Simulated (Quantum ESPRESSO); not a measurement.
# NbC (Niobocarbide) (Fm-3m) in Quantum ESPRESSO: reference runs, part 2 of 2

Quantum ESPRESSO 7.5. Earlier steps stand in the parts before.

**3. Single point, PBE (atoms moved at random, drawn with an rms of 0.05 Å)**

Contents of pw.in:

```
&CONTROL
  calculation = 'scf'
  prefix = 'pwscf'
  outdir = './tmp'
  pseudo_dir = './pseudo'
  tprnfor = .true.
  tstress = .true.
  disk_io = 'nowf'
/
&SYSTEM
  ibrav = 0
  nat = 2
  ntyp = 2
  ecutwfc = 55
  ecutrho = 440
  nbnd = 15
  occupations = 'smearing'
  smearing = 'fd'
  degauss = 0.00367493
/
&ELECTRONS
  conv_thr = 4d-10
  electron_maxstep = 120
  mixing_beta = 0.5
/
ATOMIC_SPECIES
Nb    92.9064 Nb.pbe-spn-kjpaw_psl.0.3.0.UPF
C     12.0110 C.pbe-n-kjpaw_psl.1.0.0.UPF
CELL_PARAMETERS angstrom
   0.0000000000    2.2345500000    2.2345500000
   2.2345500000    0.0000000000    2.2345500000
   2.2345500000    2.2345500000    0.0000000000
ATOMIC_POSITIONS crystal
Nb    -0.0042610000    0.0003310000    0.0077600000
C      0.5091750000    0.5164590000    0.4878700000
K_POINTS automatic
10 10 10 0 0 0
```

Potentials or basis: SSSP 1.3 efficiency PBE.

Launch:

```sh
OMP_NUM_THREADS=1 pw.x -in pw.in > pw.out
```

pw.out:

```text
This program is part of the open-source Quantum ESPRESSO suite
     for quantum simulation of materials; please cite
         "P. Giannozzi et al., J. Phys.:Condens. Matter 21 395502 (2009);
         "P. Giannozzi et al., J. Phys.:Condens. Matter 29 465901 (2017);
         "P. Giannozzi et al., J. Chem. Phys. 152 154105 (2020);
     in publications or presentations arising from this work. More details at

     file Nb.pbe-spn-kjpaw_psl.0.3.0.UPF: wavefunction(s)  4S 4P renormalized
     file C.pbe-n-kjpaw_psl.1.0.0.UPF: wavefunction(s)  2S 2P renormalized

     Subspace diagonalization in iterative solution of the eigenvalue problem:
     a serial algorithm will be used

     G-vector sticks info
     --------------------
     sticks:   dense  smooth     PW     G-vecs:    dense   smooth      PW
     Sum        1069     547    163                23409     8363    1459

     Using Slab Decomposition

     bravais-lattice index     =            0
     lattice parameter (alat)  =       5.9718  a.u.
     unit-cell volume          =     150.5902 (a.u.)^3
     number of atoms/cell      =            2
     number of atomic types    =            2
     number of electrons       =        17.00
     number of Kohn-Sham states=           15
     kinetic-energy cutoff     =      55.0000  Ry
     charge density cutoff     =     440.0000  Ry
     scf convergence threshold =      4.0E-10
     mixing beta               =       0.5000
     number of iterations used =            8  plain     mixing
     Exchange-correlation= SLA  PW   PBX  PBC
                           (   1   4   3   4   0   0   0)

     celldm(1)=   5.971782  celldm(2)=   0.000000  celldm(3)=   0.000000
     celldm(4)=   0.000000  celldm(5)=   0.000000  celldm(6)=   0.000000

     crystal axes: (cart. coord. in units of alat)
               a(1) = (   0.000000   0.707107   0.707107 )
               a(2) = (   0.707107   0.000000   0.707107 )
               a(3) = (   0.707107   0.707107   0.000000 )

     reciprocal axes: (cart. coord. in units 2 pi/alat)
               b(1) = ( -0.707107  0.707107  0.707107 )
               b(2) = (  0.707107 -0.707107  0.707107 )
               b(3) = (  0.707107  0.707107 -0.707107 )

     PseudoPot. # 1 for Nb read from file:
     Nb.pbe-spn-kjpaw_psl.0.3.0.UPF
     Pseudo is Projector augmented-wave + core cor, Zval = 13.0
     Generated using "atomic" code by A. Dal Corso  v.5.0.99 svn rev. 10869
     Shape of augmentation charge: PSQ
     Using radial grid of 1227 points,  6 beta functions with:
                l(1) =   0
                l(2) =   0
                l(3) =   1
                l(4) =   1
                l(5) =   2
                l(6) =   2
     Q(r) pseudized with 0 coefficients

     PseudoPot. # 2 for C  read from file:
     C.pbe-n-kjpaw_psl.1.0.0.UPF
     Pseudo is Projector augmented-wave + core cor, Zval =  4.0
     Generated using "atomic" code by A. Dal Corso  v.5.1
     Shape of augmentation charge: PSQ
     Using radial grid of 1073 points,  4 beta functions with:
                l(1) =   0
                l(2) =   0
                l(3) =   1
                l(4) =   1
     Q(r) pseudized with 0 coefficients

     atomic species   valence    mass     pseudopotential
     Nb               13.00    92.90640     Nb( 1.00)
     C                 4.00    12.01100     C ( 1.00)

     No symmetry found

   Cartesian axes

     site n.     atom                  positions (alat units)
         1        Nb     tau(   1) = (   0.0057212   0.0024742  -0.0027789  )
         2        C      tau(   2) = (   0.7101678   0.7050173   0.7252328  )

     number of k points=   504  Fermi-Dirac smearing, width (Ry)=  0.0037

     Number of k-points >= 100: set verbosity='high' to print them.

     Dense  grid:    23409 G-vectors     FFT dimensions: (  40,  40,  40)

     Smooth grid:     8363 G-vectors     FFT dimensions: (  30,  30,  30)

     Check: negative core charge=   -0.000002

     Initial potential from superposition of free atoms

     starting charge      16.9978, renormalised to      17.0000
     Starting wfcs are   14 randomized atomic wfcs +    1 random wfcs
     Checking if some PAW data can be deallocated...

     Self-consistent Calculation

     iteration #  1     ecut=    55.00 Ry     beta= 0.50
     Davidson diagonalization with overlap
     ethr =  1.00E-02,  avg # of iterations =  4.4

     total energy              =    -352.37933975 Ry
     estimated scf accuracy    <       1.05697449 Ry

     iteration #  2     ecut=    55.00 Ry     beta= 0.50
     Davidson diagonalization with overlap
     ethr =  6.22E-03,  avg # of iterations =  2.0

     total energy              =    -352.66218575 Ry
     estimated scf accuracy    <       0.66720938 Ry

     iteration #  3     ecut=    55.00 Ry     beta= 0.50
     Davidson diagonalization with overlap
     ethr =  3.92E-03,  avg # of iterations =  1.1
[... 50 lines left out ...]
     total energy              =    -352.78915251 Ry
     estimated scf accuracy    <       0.00000002 Ry

     iteration # 11     ecut=    55.00 Ry     beta= 0.50
     Davidson diagonalization with overlap
     ethr =  8.99E-11,  avg # of iterations =  2.0

     total energy              =    -352.78915251 Ry
     estimated scf accuracy    <          7.4E-10 Ry

     iteration # 12     ecut=    55.00 Ry     beta= 0.50
     Davidson diagonalization with overlap
     ethr =  4.38E-12,  avg # of iterations =  3.2

     End of self-consistent calculation

     Number of k-points >= 100: set verbosity='high' to print the bands.

     the Fermi energy is    18.9030 ev

!    total energy              =    -352.78915251 Ry
     total all-electron energy =     -7716.260227 Ry
     estimated scf accuracy    <          5.3E-11 Ry
     smearing contrib. (-TS)   =      -0.00021406 Ry
     internal energy E=F+TS    =    -352.78893845 Ry

     The total energy is F=E-TS. E is the sum of the following terms:
     one-electron contribution =      -5.52395817 Ry
     hartree contribution      =      14.82050661 Ry
     xc contribution           =     -33.59124413 Ry
     ewald contribution        =    -113.82901730 Ry
     one-center paw contrib.   =    -214.66522545 Ry

     convergence has been achieved in  12 iterations

     Forces acting on atoms (cartesian axes, Ry/au):

     atom    1 type  1   force =    -0.00358797   -0.00619189    0.02920545
     atom    2 type  2   force =     0.00358797    0.00619189   -0.02920545

     Total force =     0.042525     Total SCF correction =     0.000001

     Computing stress (Cartesian axis) and pressure

          total   stress  (Ry/bohr**3)                   (kbar)     P=       39.82
   0.00022880  -0.00000062   0.00000025           33.66       -0.09        0.04
  -0.00000062   0.00023305   0.00000030           -0.09       34.28        0.04
   0.00000025   0.00000030   0.00035013            0.04        0.04       51.51

=------------------------------------------------------------------------------=
   JOB DONE.
=------------------------------------------------------------------------------=
```

Hardware: 1 thread of AMD EPYC 7R43 (Zen 3), shared host.

Results:

```
Free energy            : -4799.9409 eV
Pressure               : 4.0 GPa
Largest force          : 0.773 eV/Å
Band gap on the k mesh : none (metal or under the smearing width)
```

Forces in eV/Å, atoms in the order of the input:
```
Nb  -0.092 -0.159  0.751
C    0.092  0.159 -0.751
```
